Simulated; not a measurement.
## BaPbO3 under changes of volume

One of the cells (16.602 Å³/atom); the others are scaled copies at fixed shape and fractional positions:

```
CELL_PARAMETERS angstrom
4.36222 0.00000 0.00000
0.00000 4.36222 0.00000
0.00000 0.00000 4.36222
ATOMIC_POSITIONS crystal
Pb 0.00000 0.00000 0.00000
Ba 0.50000 0.50000 0.50000
O 0.50000 0.00000 0.00000
O 0.00000 0.00000 0.50000
O 0.00000 0.50000 0.00000
```

The cell comes from a database or a generator and needn't be the stable form of this composition.

```yaml
Program: an electronic-structure code
Functional: PBE
Potentials_or_basis: built-in PAW
Cutoff: "420 eV (not typed: the program's choice for these potentials)"
k_mesh: 6 × 6 × 6
Occupations: fermi-dirac, width 0.05 eV
Spin: no spin polarisation
```

```tsv
volume (Å³/atom)	energy over the lowest point (meV/atom)	pressure (GPa)
15.606	13.46	5.8
15.938	4.25	3.3
16.270	0.00	1.0
16.602	0.12	-0.9
16.934	?	?
17.266	11.04	-4.2
17.598	21.22	-5.6
```

Problem. What does the run at 16.934 Å³/atom give?

Solution. Energy over the lowest point 3.88 meV/atom; pressure -2.6 GPa.

Worked out: A Birch-Murnaghan fit of order 3 (a polynomial in V^(-2/3)) to the other rows has its minimum at 16.43 Å³/atom with B0 = V·E''(V) = 97 GPa and B' = 5.4. It gives 3.91 meV/atom at 16.934 Å³/atom, against the run's 3.88, and -dE/dV = -2.7 GPa, against -2.6.

Energies are extrapolated to zero smearing.

Cost: 7 timed runs behind this (PBE single point; inputs of 5 atoms) needed 2.3 to 3.6 s of wall time each (median 2.7 s), on 2 threads of Intel Xeon at 2.7 GHz. Launch command: `dft run input.yaml --threads 2 --pin off --max-ram 5120MiB --backend cpu --events-out ev --progress --plain --runs-dir out`. The hosts were shared, so the times are rough. The program was a development build.
